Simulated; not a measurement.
Epitaxial strain in AlGaN2: moduli and critical thickness

The calculation used an electronic-structure code, DFT PBE, scalar-relativistic, plane waves, PAW. Settings: 420 eV cutoff, 8×8×6 k-mesh, Gaussian smearing of 0.02 eV, no spin polarisation.

Starting point, cell and atoms relaxed:

```xyz
4
Lattice="3.1683 0.0000 0.0000 0.0000 3.1683 0.0000 0.0000 0.0000 4.4631" Properties=species:S:1:pos:R:3 pbc="T T T"
Al    1.5841    1.5841    2.2316
Ga    0.0000    0.0000    0.0000
N     1.5841    0.0000    3.2950
N     0.0000    1.5841    1.1681
```

The a-b plane is strained alike in both directions, as on a substrate, while c and the atoms relax within the symmetry that the strain leaves. Stress is positive in compression; energies are free energies at the smearing used, per atom.

```
strain (%) c (Å)  σ in plane (GPa)  ΔE (meV/atom)
      -6.0  4.7221             19.88          76.94
      -4.0  4.6409             12.24          32.47
      -2.0  4.5549              5.66           7.71
      +0.0  4.4631              0.01           0.00
      +2.0  4.3651             -4.85           6.93
      +4.0  4.2600             -9.03          26.36
      +6.0  4.1481            -12.69          56.51
```

Get the biaxial modulus twice, from the stresses and from the energies of the innermost pair.

From stress: M = −Δσ/Δε = (5.66 − (-4.85)) / 0.040 = 263 GPa. Two in-plane directions each store σε/2, so the energy density is Mε²: M = (mean ΔE)/(V ε²) = 7.32 meV / (11.200 Å³ × 0.020²) × 0.16022 GPa Å³/meV = 262 GPa. The two agree.

How well does Mε², with M from the stresses, predict the outermost points?

66.1 meV predicted against 76.9 computed at -6.0 %; 66.1 meV predicted against 56.5 computed at +6.0 %. Compression costs more than stretching, the usual sign of bonds that stiffen as they shorten.

How does c respond, and up to what thickness can a film with 1 % or 2 % misfit stay coherent on a thick substrate?

c answers with ε_c = −1.06 ε. In an isotropic solid that ratio is 2ν/(1 − ν), so ν = r/(2 + r) = 0.35. A film of thickness h stores Mε²h per area, 26.3 mJ/m² per nm at 1 %. The Matthews–Blakeslee balance for pure edge misfit dislocations, h = b/(8πf(1 + ν)) × (ln(h/b) + 1), with b taken as the in-plane vector a = 3.17 Å, solved by iteration, gives 3.1 nm at f = 1 % and 1.0 nm at 2 %. This is an isotropic estimate in which the moduli cancel; the real Burgers vector, glide system, anisotropy and slow kinetics can shift it by a factor of a few, mostly upward.

Run times: 14 of the runs behind this (inputs of 4 atoms) took 2 to 32 s of wall time each (median 10 s), on one thread of Arm Neoverse V2 or Intel Xeon 6975P-C (Granite Rapids). Among them: PBE single point, 2 s; PBE cell relaxation (6 runs), 26 to 32 s each. Launch command: `dft run input.yaml --threads 1 --pin off --max-ram 2560MiB --backend cpu --events-out ev --progress --plain --runs-dir out`. Each time covers all that its run computed. The hosts were shared, and the program was a development build.
